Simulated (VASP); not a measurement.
# CaO, relaxation with set parts of the cell free: which settings are enough?

CaO, sheet, 4 atoms in the cell. PBE, constrained relaxation; PAW potentials Ca_sv, O (PBE set). VASP 6.6.1.

Wanted: in-plane lengths a, b within 0.2 %.

The series start from Vacuum (Å): 12; Cutoff ENCUT (eV): 550; k mesh: 5 × 5 × 1; EDIFFG: -0.01. Each series keeps the choices made before it, and each single choice may use up half of a tolerance. Times cover all steps of a run.

## Vacuum (Å)

| Vacuum (Å) | In-plane lengths a, b, largest deviation against the largest value |
|---|---|
| 8 | 0.0042 % |
| 12 | 0.0009 % |
| 16 | 0.0009 % |
| 20 (reference) | 0 % |

## Cutoff ENCUT (eV)

| Cutoff ENCUT (eV) | In-plane lengths a, b, largest deviation against the largest value |
|---|---|
| 350 | 2.7 % |
| 400 | 0.93 % |
| 450 | 0.2 % |
| 500 | 0.028 % |
| 550 | 0.014 % |
| 600 | 0.011 % |
| 700 (reference) | 0 % |

## k mesh

| k mesh | In-plane lengths a, b, largest deviation against the largest value |
|---|---|
| 3 × 3 × 1 | 0.067 % |
| 4 × 4 × 1 | 0.011 % |
| 5 × 5 × 1 | 0.0015 % |
| 7 × 7 × 1 | 0.0003 % |
| 9 × 9 × 1 (reference) | 0 % |

## EDIFFG

| EDIFFG | In-plane lengths a, b, largest deviation against the largest value | Time (s) |
|---|---|---|
| -0.05 | 0.022 % | 19 |
| -0.02 | 0.019 % | 24 |
| -0.01 | 0.0057 % | 31 |
| -0.005 (reference) | 0 % | 32 |

## Question

The rows run from the loosest to the tightest. For each series: choose the loosest value from which every tighter one stays within half of the tolerance.

## Answer

- Vacuum (Å): 8
- Cutoff ENCUT (eV): 500
- k mesh: 3 × 3 × 1
- EDIFFG: -0.05

## All choices together

| Input | In-plane lengths a, b, largest deviation against the largest value |
|---|---|
| cell relaxed without constraints, so the vacuum is free to shrink (naive) | 0.021 % |
| chosen settings | 0.077 % |
| reference settings throughout | 0 % |

The tolerance is met.

Values of the reference run: In-plane lengths a, b: 3.33, 3.33 Å.

## The input

INCAR.step1:
```
PREC = Accurate
ENCUT = 500
EDIFF = 1E-7
ISMEAR = 0
SIGMA = 0.05
LREAL = False
LASPH = True
NELM = 100
ALGO = Normal
LWAVE = False
LCHARG = False
IBRION = 2
NSW = 50
ISIF = 3
EDIFFG = -0.05
POTIM = 0.5
LATTICE_CONSTRAINTS = .TRUE. .TRUE. .FALSE.
ISYM = 0
KPAR = 2
```

INCAR.step3:
```
PREC = Accurate
ENCUT = 500
EDIFF = 1E-7
ISMEAR = 0
SIGMA = 0.05
LREAL = False
LASPH = True
NELM = 100
ALGO = Normal
LWAVE = False
LCHARG = False
NSW = 0
ISIF = 2
ISYM = 0
KPAR = 2
```

KPOINTS:
```
Automatic mesh
0
Gamma
  3 3 1
  0 0 0
```

POSCAR.step1:
```
CaO
1.0
    3.4001770000      0.0000000000      0.0000000000
    0.0060000000      3.4001720000      0.0000000000
    0.0000000000      0.0000000000     10.3981850000
Ca O
2 2
Direct
    0.0044700000      0.0016450000      0.3846082000
    0.4930470000      0.5022250000      0.6152432000
   -0.0014410000      0.0001790000      0.6120393400
    0.5043240000      0.4963500000      0.3881092600
```

POSCAR.step3:
```
CaO
1.0
    3.3325445901     -0.0052552071      0.0000000000
    0.0006252561      3.3328720466      0.0000000000
    0.0000000000      0.0000000000     10.3981850000
Ca O
2 2
Direct
    0.0021009359      0.9994291173      0.3847518952
    0.4981721093      0.5006881967      0.6153224115
    0.9973756907      0.0008777211      0.6116769916
    0.5027512640      0.4994039649      0.3882487016
```

Commands (each step's output is kept before the next begins):
```
cat potpaw_PBE.64/Ca_sv/POTCAR potpaw_PBE.64/O/POTCAR > POTCAR
cp INCAR.step1 INCAR
cp POSCAR.step1 POSCAR
mpirun -np 4 vasp_std > vasp.out
cp CONTCAR POSCAR
mpirun -np 4 vasp_std > vasp.out
# POSCAR: the CONTCAR of the step before
cp INCAR.step3 INCAR
cp POSCAR.step3 POSCAR
mpirun -np 4 vasp_std > vasp.out
```

The naive input happens to agree within the tolerance here, in 310 s.

The chosen input took VASP 6.6.1 19 s on 4 cores (AMD EPYC 9R45 (Zen 5)), a shared host.
